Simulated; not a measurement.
Input and command of a plane-wave DFT calculation:

```yaml
crystal:
  lattice:
    - [2.5474857996, 1.4189438669, 4.5628211618]
    - [-2.6372887286, 1.5744871028, 4.5628211618]
    - [0.0898029291, -2.9934309695, 4.5628211619]
  atoms:
    - { symbol: Li, position: [0.25, 0.25, 0.25] }
    - { symbol: Li, position: [0.75, 0.75, 0.75] }
    - { symbol: Nb, position: [0.0, 0.0, 0.0] }
    - { symbol: Nb, position: [0.5, 0.5, 0.5] }
    - { symbol: O, position: [0.1284835456, 0.3715164544, 0.75] }
    - { symbol: O, position: [0.75, 0.1284835456, 0.3715164544] }
    - { symbol: O, position: [0.3715164544, 0.75, 0.1284835456] }
    - { symbol: O, position: [0.8715164544, 0.6284835456, 0.25] }
    - { symbol: O, position: [0.25, 0.8715164544, 0.6284835456] }
    - { symbol: O, position: [0.6284835456, 0.25, 0.8715164544] }
basis:
  ecutwfc: 500
kpoints:
  mp_grid: { grid: [6, 6, 6] }
hamiltonian:
  xc: r2scan
scf:
  occupations: { method: gaussian, width: 0.05 }
output:
  forces: true
  stress: true
  eigenvalues: true
```

```bash
dft run input.yaml --threads 2 --pin off --max-ram 5120MiB --backend cpu --events-out ev --progress --plain --runs-dir out
```

Processor: Intel(R) Xeon(R) Platinum 8488C (Sapphire Rapids), 2 threads, on a host shared with other jobs.

Question: How long does it run, and how much memory does it take?

Answer: About 17 s on 2 threads of Intel(R) Xeon(R) Platinum 8488C (Sapphire Rapids), on a shared host, peak memory 1 GiB. It solves 44 bands at 112 k points (the mesh reduced by the symmetry that the task leaves, which can be less than the crystal's) with about 2691 plane waves, in 8 SCF iterations.
